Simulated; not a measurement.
# SrMg: how the energy converges with the cutoff

SrMg, P1, a = 3.809 Å, b = 3.889 Å, c = 3.886 Å, α, β, γ = 89.7°, 89.0°, 90.0°. The program: PBE, PAW, cutoff varied, Γ-centred 8×8×8 mesh on 2 atoms, Gaussian smearing 0.10 eV; no spin polarisation. Single points at one geometry with displaced atoms, the cutoff alone changed; ΔE is the energy at zero smearing over the run at 600 eV (runs within 0.3 meV/atom of it are left out). The runs up to 350 eV lie under the cutoff recommended for these PAW datasets.

| cutoff (eV) | ΔE (meV/atom) |
| --- | --- |
| 200 | ? |
| 250 | 122.06 |
| 300 | 11.36 |
| 350 | 0.93 |

Q: Assume ΔE falls exponentially with the cutoff, fit y = ln ΔE against x, the cutoff in eV, to the other rows, and predict the missing value.

A: y = 4.805, 2.430, -0.073. Means x = 300.0, y = 2.3873; Σ(Δx)² = 5000, ΣΔxΔy = -243.9; the slope is their ratio. y = 17.02 − 0.04878 x, a factor of ten per 47 eV. At 200 eV this gives ΔE = 1427.96 meV/atom. The run gave 1080.57, a ratio of 1.32. The decay is steady over these rows.

Time and hardware: 6 of the runs behind this (PBE single point; inputs of 2 atoms) took 3.2 to 11 s of wall time each (median 4.4 s), on 2 threads (processor not recorded). The program was a development build.
